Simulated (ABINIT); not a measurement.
The system is TiAs.

```xyz
4
Lattice="3.6802 0.0000 0.0000 -1.8401 3.1871 0.0000 0.0000 0.0000 6.0237" Properties=species:S:1:pos:R:3 pbc="T T T"
As    0.0000    2.1248    1.5059
As    1.8401    1.0624    4.5178
Ti    0.0000    0.0000    0.0000
Ti    0.0000    0.0000    3.0118
```

The cell is a database's computed one.

Base run:

```yaml
Program: ABINIT 10.8.3 (patched build)
Functional: LDA
Potentials_or_basis: JTH PAW PBE v2.0
Cutoff: 490 eV
k_mesh: 8 × 8 × 5
Occupations: fermi-dirac, width 0.05 eV
Spin: no spin polarisation
```

Its results: band gap on the k mesh none (metal or under the smearing width); pressure -6.4 GPa.

Question: After a change of settings the same cell gave: band gap on the k mesh none (metal or under the smearing width); pressure -2.3 GPa. Which change was it?
A. functional from LDA to AM05
B. functional from LDA to r2SCAN
C. functional from LDA to SCAN
D. functional from LDA to PBEsol

Answer: C.

Caveats: the PAW data sets were made with another functional, which shifts forces and pressure a little.

Run times: 6 timed runs behind this (inputs of 4 atoms) took 3.3 to 9.7 min of wall time each (median 3.4 min), on one thread of Arm Neoverse V2. Of these: LDA band structure, 3.3 min; SCAN band structure, 9.7 min. The times give a sense of scale, and aren't a controlled comparison. The hosts were shared, so the times are rough.
